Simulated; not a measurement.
# NiCl2 (R-3m): U = 3 eV on Ni d

Method: DFT, PBE+U, PAW with the program's default frozen-core files, scalar-relativistic.

Command: `dft run input.yaml --threads 2 --pin off --max-ram 6144MiB --backend cpu --events-out ev --progress --plain --runs-dir out`

```yaml
crystal:
  lattice:
    - [1.7715, 1.0227760019, 5.7783333333]
    - [-1.7715, 1.0227760019, 5.7783333333]
    - [0.0, -2.0455520037, 5.7783333333]
  atoms:
    - { symbol: Ni, position: [0.0, 0.0, 0.0], spin: 1.5 }
    - { symbol: Cl, position: [0.25, 0.25, 0.25] }
    - { symbol: Cl, position: [0.75, 0.75, 0.75] }
magnetization:
  spin_polarized: true
kpoints:
  mp_grid: { grid: [11, 11, 11] }
scf:
  occupations: { method: fermi_dirac, width: 0.08 }
hamiltonian:
  xc: pbe
  pseudopotentials: { kind: paw }
  hubbard: { sites: [{ species: Ni, l: d, u_eff: 3 }] }
output:
  forces: true
  stress: true
  eigenvalues: true
  hubbard: { sites: [{ species: Ni, l: d }] }
  populations: true
```

Log:

```
basis.fft_grid_basis auto: the FFT boxes are laid along the combinations [[1, 0, -1], [0, 1, -1], [0, 0, 1]] of the cell's own vectors, 3.543, 3.543 and 6.130 Å long. The dense box has 24×24×45 points. Along the cell's own vectors, as sized, it would have 45×45×45, 3.52 times as many. Of the 12 symmetry operations that the crystal satisfies within crystal.symmetry.tolerance (time reversal apart; o …
Ni: projections on atomic orbitals take those of the free atom [Ne] 3s2 3p6 3d8 4s2, of charge +0.00 (hamiltonian.pseudopotentials.projection_atoms); the dataset's partial waves leave at most 1.6e-6 of an orbital's norm unspanned inside its sphere
Cl: projections on atomic orbitals take those of the free atom [Ne] 3s2 3p5, of charge +0.00 (hamiltonian.pseudopotentials.projection_atoms); the dataset's partial waves leave at most 2.1e-7 of an orbital's norm unspanned inside its sphere
Engine: dft
Pseudopotentials: kind: paw
Pseudopotential: Ni, paw, valence charge 18, recommended cutoff 420 eV (normal), Ni.paw
Pseudopotential: Cl, paw, valence charge 7, recommended cutoff 420 eV (normal), Cl.paw
Functional definition: PBE
  parameter kappa = 0.804
  parameter beta = 0.06672455060314922
  exchange = pbe_x(kappa = kappa, mu = beta*pi^2/3)
  correlation = pbe_c(beta = beta)
Crystal: 3 atoms, lattice volume = 62.817 Å³
Basis set: ecut = 420 eV, 1219 PW (Γ), FFT grids on a1−a3, a2−a3, a3, exchange–correlation on 48×48×90 points (8 copies of the dense FFT grid, shifted against one another)
Bands: 21, of which v1, the nominal top of the filled ones, is band 16 counted from 1 (15 counted from 0)
Symmetry: 12 space group operations
Space group: R-3m (ITA 166), of the structure as read, at distance tolerance 4.0e-5 Å
Magnetic group: BNS 166.97 (UNI 1327), of the structure as read, at distance tolerance 4.0e-5 Å
k-points: 146 of 1331
Non-local potential: Ni, projectors of the file, l = 0: 3, l = 1: 2, l = 2: 3, l = 3: 1
Non-local potential: Cl, projectors of the file, l = 0: 2, l = 1: 2, l = 2: 2
PAW form: soft (Blöchl's): semilocal exchange-correlation on the pseudo side does not see the compensation charge
PAW one-centre angular grid: Ni, 590 points (default); XC on 64 Gauss nodes
PAW one-centre angular grid: Cl, 110 points (default); XC on 64 Gauss nodes
Initial density: superposition of atomic densities (chi_scale 0.1, normalization cell, long waves kept (reshape's long-wave potential 0.27 eV rms))
Starting moments: Σ|m| = 1.5 μB on 1 of 3 sites
Initial wavefunctions: pseudopotential atomic-orbital guess
Functional: x = pbe(κ = 0.804, μ = 0.2195149727645171), c = pbe(β = 0.06672455060314922)
SCF iter   1: F=—  HF=-8011.410364 eV  |F-HF|=—  |Δ(HF+E_count)|=         —  Δρ=2.50e-1 (↑8.79e-2 ↓2.50e-1)  dr2=7.18e1  dr2_m=4.01e0  M=0.237 μB ∫|m|=0.251 μB  β_m=0.30  ethr=3.10e-3  ⟨swp⟩=5.2  Hψ=27495  notcnv=0
preconditioner: auto → Kerker (q_TF=auto, 2.438 Å⁻¹)  [metal: Δε(μ)=0.004 eV  Ē_g=12.658 eV  σ=0.080 eV  W_gap=0.01  n_scr=16 (ndim 8)  ℏωp=23.0 eV  f_vac=0.046  D(μ)=5.30/eV (n_scr^D=60)]
spin=Collinear: Kerker preconditioning applied to the charge; magnetization (m = ρ↑ − ρ↓) channel mixes plain (no charge-response kernel on spin).
SCF iter   2: F=—  HF=-8000.050432 eV  |F-HF|=—  |Δ(HF+E_count)|=    1.14e1  Δρ=4.26e-2 (↑2.44e-2 ↓4.26e-2)  dr2=5.57e0  dr2_m=1.76e-1  M=1.585 μB ∫|m|=1.591 μB  β_m=0.30  ethr=3.10e-3  ⟨swp⟩=3.9  Hψ=19316  notcnv=0
SCF iter   3: F=—  HF=-7999.185409 eV  |F-HF|=—  |Δ(HF+E_count)|=   8.65e-1  Δρ=4.05e-2 (↑2.21e-2 ↓4.05e-2)  dr2=1.81e0  dr2_m=3.41e-1  M=1.935 μB ∫|m|=1.945 μB  β_m=1.00  ethr=3.10e-3  ⟨swp⟩=2.4  Hψ=12705  notcnv=0
SCF iter   4: F=—  HF=-7999.021078 eV  |F-HF|=—  |Δ(HF+E_count)|=   1.64e-1  Δρ=1.66e-2 (↑1.53e-2 ↓1.66e-2)  dr2=3.66e-1  dr2_m=1.07e-1  M=1.998 μB ∫|m|=2.046 μB  β_m=1.00  ethr=3.10e-3  ⟨swp⟩=2.8  Hψ=13731  notcnv=0
SCF iter   5: F=—  HF=-7999.465344 eV  |F-HF|=—  |Δ(HF+E_count)|=   4.44e-1  Δρ=3.99e-2 (↑8.51e-3 ↓3.99e-2)  dr2=1.38e0  dr2_m=1.72e-1  M=2.000 μB ∫|m|=2.060 μB  β_m=1.00  ethr=1.14e-3  ⟨swp⟩=3.3  Hψ=12373  notcnv=0
SCF iter   6: F=—  HF=-7999.397244 eV  |F-HF|=—  |Δ(HF+E_count)|=   6.81e-2  Δρ=8.98e-3 (↑8.98e-3 ↓3.79e-3)  dr2=1.08e-1  dr2_m=5.26e-3  M=2.000 μB ∫|m|=2.043 μB  β_m=0.30  ethr=1.14e-3  ⟨swp⟩=3.1  Hψ=11654  notcnv=0
SCF iter   7: F=—  HF=-7999.707898 eV  |F-HF|=—  |Δ(HF+E_count)|=   3.11e-1  Δρ=3.41e-2 (↑9.12e-3 ↓3.41e-2)  dr2=1.06e0  dr2_m=9.65e-2  M=2.000 μB ∫|m|=2.037 μB  β_m=0.30  ethr=3.39e-4  ⟨swp⟩=3.0  Hψ=14569  notcnv=0
SCF iter   8: F=—  HF=-7999.670915 eV  |F-HF|=—  |Δ(HF+E_count)|=   3.70e-2  Δρ=3.73e-3 (↑3.73e-3 ↓1.57e-3)  dr2=7.98e-3  dr2_m=8.53e-4  M=2.000 μB ∫|m|=2.045 μB  β_m=1.00  ethr=3.39e-4  ⟨swp⟩=3.1  Hψ=12127  notcnv=0
[...]
SCF iter  13: F=—  HF=-7999.796687 eV  |F-HF|=—  |Δ(HF+E_count)|=   6.50e-3  Δρ=1.46e-3 (↑3.58e-4 ↓1.46e-3)  dr2=1.89e-3  dr2_m=1.95e-4  M=2.000 μB ∫|m|=2.044 μB  β_m=0.30  ethr=2.50e-6  ⟨swp⟩=2.1  Hψ=11168  notcnv=0
Mixer restart at iter 13: flushing history
spin-set hold released at iteration 13 (site moments contracting): the magnetisation degrees of freedom join the quasi-Newton model from the next iteration; the mixer history was flushed
SCF iter  14: F=—  HF=-7999.800934 eV  |F-HF|=—  |Δ(HF+E_count)|=   4.25e-3  Δρ=3.29e-4 (↑1.25e-4 ↓3.29e-4)  dr2=2.95e-5  dr2_m=2.27e-5  M=2.000 μB ∫|m|=2.045 μB  β_m=0.65  ethr=2.50e-6  ⟨swp⟩=2.3  Hψ=10663  notcnv=0
SCF iter  15: F=—  HF=-7999.805804 eV  |F-HF|=—  |Δ(HF+E_count)|=   4.87e-3  Δρ=6.76e-4 (↑6.76e-4 ↓4.94e-4)  dr2=1.09e-4  dr2_m=1.63e-4  M=2.000 μB ∫|m|=2.045 μB  β_m=0.82  ethr=9.21e-8  ⟨swp⟩=3.2  Hψ=12607  notcnv=0
SCF iter  16: F=—  HF=-7999.806938 eV  |F-HF|=—  |Δ(HF+E_count)|=   1.13e-3  Δρ=1.34e-3 (↑4.44e-4 ↓1.34e-3)  dr2=1.62e-3  dr2_m=1.26e-4  M=2.000 μB ∫|m|=2.046 μB  β_m=0.78  ethr=9.21e-8  ⟨swp⟩=2.3  Hψ=11875  notcnv=0
SCF iter  17: F=—  HF=-7999.806631 eV  |F-HF|=—  |Δ(HF+E_count)|=   3.06e-4  Δρ=9.23e-5 (↑5.54e-5 ↓9.23e-5)  dr2=1.66e-5  dr2_m=8.04e-7  M=2.000 μB ∫|m|=2.045 μB  β_m=0.89  ethr=9.21e-8  ⟨swp⟩=2.8  Hψ=12279  notcnv=0
SCF iter  18: F=—  HF=-7999.806633 eV  |F-HF|=—  |Δ(HF+E_count)|=   1.92e-6  Δρ=5.22e-5 (↑2.01e-5 ↓5.22e-5)  dr2=3.62e-6  dr2_m=2.47e-7  M=2.000 μB ∫|m|=2.045 μB  β_m=0.95  ethr=5.18e-8  ⟨swp⟩=2.5  Hψ=9506  notcnv=0
SCF iter  19: F=—  HF=-7999.806634 eV  |F-HF|=—  |Δ(HF+E_count)|=   3.20e-7  Δρ=3.44e-5 (↑1.24e-5 ↓3.44e-5)  dr2=1.53e-6  dr2_m=9.33e-8  M=2.000 μB ∫|m|=2.045 μB  β_m=0.97  ethr=1.13e-8  ⟨swp⟩=2.0  Hψ=8905  notcnv=0
SCF iter  20: F=—  HF=-7999.806634 eV  |F-HF|=—  |Δ(HF+E_count)|=   1.60e-7  Δρ=9.67e-6 (↑4.75e-6 ↓9.67e-6)  dr2=1.86e-7  dr2_m=5.26e-9  M=2.000 μB ∫|m|=2.045 μB  β_m=0.96  ethr=4.78e-9  ⟨swp⟩=1.8  Hψ=7550  notcnv=0
SCF iter  21: F=-7999.806634 eV  HF=-7999.806634 eV  |F-HF|=5.14e-9  |Δ(HF+E_count)|=   2.73e-8  Δρ=2.98e-6 (↑1.08e-6 ↓2.98e-6)  dr2=9.76e-9  dr2_m=9.33e-10  M=2.000 μB ∫|m|=2.045 μB  ethr=3.13e-10  ⟨swp⟩=5.2  Hψ=25955  notcnv=0
SCF 1 converged in 21 iterations: F = -7999.806634 eV  dr2 = 9.76e-9
  greatest PAW one-centre occupation: 1.002 electrons in one spin orbital (limit 2), on the Ni atom at site 0 (counted from 0), in its partial waves of l = 1
SCF converged after 21 iterations
Magnetization: 2.0000 μB (17.0000 up, 15.0000 down)
Absolute magnetization: 2.0436 μB (∫|ρ↑−ρ↓|, with the PAW one-centre terms)
Spin contamination: 0.0022 ħ² per cell (⟨S²⟩ above its minimum at these occupations)
Per-site moments (μB) at R_I (Å): [(1.6102574551205548, 1.032989613295132), (0.16255224850963107, 1.032989613295132), (0.16255224850963088, 1.032989613295132)]
Free energy (F): -7999.806634 eV
Harris-Foulkes:  -7999.806634 eV  (|F-HF|=5.14e-9)
Internal energy: -7999.806632 eV  (E = F + TS)
E sigma→0 (E₀):  -7999.806633 eV
Entropy (-TS):   -0.000001 eV (-0.000 meV/atom)
Fermi energy:    5.134538 eV
--- Per-component energies (eV) ---
  E_band       = -553.406946
  E_kinetic    = 594.139554
  E_local      = -6098.534595  (includes V_loc(G=0)·N_el)
  E_nonlocal   = 699.503907
  E_hartree    = 2567.114760
  E_xc         = -294.470598
  E_vxc        = -347.225752  (∫ρ·V_xc dr)
  E_hubbard    = 0.528793  (on-site DFT+U / exact-exchange correction)
  E_vhub       = -11.532735  (the Hubbard potential's part of the band-sum identity)
  E_paw        = -2951.677567  (= ΣΔE_a)
  E_vpaw       = -523.985186  (= ΣTr[D̂ρ^β])
  E_aug_tail   = 0.000682  (compensation charges beyond the density's cutoff)
  E_ewald      = -2516.411570
  E_smearing   = -0.000001  (= −TS)
  E_closure    = 0.000000  (closes the sum)
  Σ components = -7999.806634   (vs F -7999.806634, Δ=0.00e0)
--- Forces (eV/Å), atoms counted from 1 ---
  atom   1  Ni    -0.00000000     0.00000000     0.00000000
  atom   2  Cl     0.00000000     0.00000000     1.07521621
  atom   3  Cl     0.00000000    -0.00000000    -1.07521621
  max |Σ_I F_I| component: 6.66e-16 eV/Å
--- Stress (GPa, compression-positive) ---
       -3.210160       0.000000       0.000000
        0.000000      -3.210160      -0.000000
        0.000000      -0.000000      -4.744035
  P = ⅓ Tr σ = -3.7215 GPa (-37.215 kbar)
--- Band table (eV; the first three rows and the last of 292) ---
  k-point 0 ↑: bands = ["-99.6658", "-60.0478", "-60.0259", "-60.0259", "-10.3559", "-9.5025", "-0.4541", "-0.3992", "-0.3992", "1.0807", "1.0807", "1.6693", "3.5317", "3.5317", "3.6180", "4.0548", "4.0548", "8.7526", "10.9968", "13.9587", "13.9587"]
  k-point 1 ↑: bands = ["-99.6658", "-60.0478", "-60.0260", "-60.0259", "-10.3030", "-9.4885", "-0.4087", "-0.3905", "-0.3565", "1.0398", "1.0791", "1.6438", "3.2447", "3.4869", "3.5178", "3.9157", "4.0083", "9.0881", "11.3438", "13.4807", "14.1195"]
  k-point 2 ↑: bands = ["-99.6658", "-60.0477", "-60.0263", "-60.0260", "-10.1548", "-9.4517", "-0.4044", "-0.3705", "-0.1035", "0.8835", "1.0863", "1.5585", "2.6932", "3.0342", "3.3360", "3.7926", "3.9155", "9.7868", "12.0091", "12.9408", "14.4918"]
  k-point 145 ↓: bands = ["-97.6383", "-58.0540", "-58.0530", "-58.0529", "-9.8880", "-9.5564", "0.6346", "1.6451", "1.8229", "2.3342", "2.4929", "2.9247", "2.9996", "3.5541", "3.5586", "6.3665", "6.4761", "10.4238", "11.6053", "14.1725", "14.6055"]
Occupation matrices written to <dir>
--- Löwdin populations: 3 sites ---
  site symbol       q [e]    m [muB]
     0     Ni     16.9759     1.5711
     1     Cl      7.4334     0.2168
     2     Cl      7.4334     0.2168
  spilling = 0.004913 (of n_electrons = 32.000000)
--- Occupation matrices: 1 shell (run DFT+U table (all-electron-ortho-atomic); ε = 3.54e-3) ---
  Ni0 d_3D: site group D3d (-3m)
  Ni0 d_3D up     Tr n = 4.9904  λ = 0.998 0.998 0.998 0.998 0.998  [5× z2 0.20 (T2g 0.60) Eg(0.80)]
  Ni0 d_3D dn     Tr n = 3.4032  λ = 0.208 0.208 0.995 0.995 0.996  [2× xz 0.34 (Eg 1.00) Eg(1.00) | 3× z2 0.33 (T2g 1.00) Eg(0.67)]
  Tr n, λ and their labels are of the run-group-symmetrised matrices; stabiliser: 12 of 24 elements of G0×{1,Θ} (closed), max defect 1.8e-15 at τ = 7.5e-4
```

occupations.tsv:

```
# site	symbol	l	channel	k	occupation	cluster	real_ylm_label	real_ylm_weight	cubic_label	cubic_weight	pseudocubic_irrep	site_irrep	w_site_irrep	cell_site_irrep	w_cell_site_irrep
# projection_atom_Ni: [Ne] 3s2 3p6 3d8 4s2
# projection_atom_Cl: [Ne] 3s2 3p5
# site_irrep/w_site_irrep = the cluster's dominant irrep under the shell's site group (Mulliken, in the setting of the per-shell frame z, x; double-valued rows on a spinor block under rep=spin_orbital) and its weight, the cluster's purity; - without a site group
# cell_site_irrep/w_cell_site_irrep = the same under the site's group on the run's cell, the crystal's operations that keep its lattice, with its own per-shell comment where it differs; - as there, and where that group is no smaller or either group is refused
# basis = run DFT+U table (all-electron-ortho-atomic)
# labels = run-group-symmetrised matrices
# epsilon = 0.0035359 provisional = false under_converged = false
# stabiliser = 12/24 closed max_defect = 1.8309e-15 tolerance = 0.00075007
# site 0 Ni l=2_3D: orbit=0, site group D3d (-3m), |G|=12, z=[0.000000, 0.000000, 1.000000], x=[1.000000, 0.000000, 0.000000], rep=spin
0	Ni	2_3D	up	0	0.997989	0	z2	0.2000	z2	0.2000	T2g	Eg	0.8000	-	-
0	Ni	2_3D	up	1	0.997989	0	z2	0.2000	z2	0.2000	T2g	Eg	0.8000	-	-
0	Ni	2_3D	up	2	0.998124	0	z2	0.2000	z2	0.2000	T2g	Eg	0.8000	-	-
0	Ni	2_3D	up	3	0.998125	0	z2	0.2000	z2	0.2000	T2g	Eg	0.8000	-	-
0	Ni	2_3D	up	4	0.998125	0	z2	0.2000	z2	0.2000	T2g	Eg	0.8000	-	-
# Tr n = 4.990353
0	Ni	2_3D	dn	0	0.208216	0	xz	0.3372	xz	0.3372	Eg	Eg	1.0000	-	-
0	Ni	2_3D	dn	1	0.208216	0	xz	0.3372	xz	0.3372	Eg	Eg	1.0000	-	-
0	Ni	2_3D	dn	2	0.995492	1	z2	0.3333	z2	0.3333	T2g	Eg	0.6667	-	-
0	Ni	2_3D	dn	3	0.995492	1	z2	0.3333	z2	0.3333	T2g	Eg	0.6667	-	-
0	Ni	2_3D	dn	4	0.995783	1	z2	0.3333	z2	0.3333	T2g	Eg	0.6667	-	-
# Tr n = 3.403200
```

populations.tsv:

```
# site	symbol	l	j	q_up	q_dn
# orbitals = lowdin
# n_electrons = 32.000000
# spilling = 0.004913
# projection_atom_Ni: [Ne] 3s2 3p6 3d8 4s2
# projection_atom_Cl: [Ne] 3s2 3p5
0	Ni	0_3S	-	0.999599	0.999652
0	Ni	0_4S	-	0.283755	0.282275
0	Ni	1_3P	-	2.999935	2.999873
0	Ni	2_3D	-	4.990234	3.420580
1	Cl	0_3S	-	0.977211	0.970816
1	Cl	1_3P	-	2.847886	2.637531
2	Cl	0_3S	-	0.977211	0.970816
2	Cl	1_3P	-	2.847886	2.637531
```

Site moments (μB): Ni1 1.61, Cl2 0.16, Cl3 0.16. Cell moment 2.00 μB.

The magnetic group in the log treats spin as a scalar label, without spin–orbit coupling.

These are results for the start and cell typed. The real compound can order otherwise, in a larger cell, or not at all, since semilocal functionals at zero temperature often overstate magnetism.

It took 13 s on 2 threads of Intel(R) Xeon(R) Gold 6455B (Sapphire Rapids), on a shared host, peak memory 0.71 GiB.
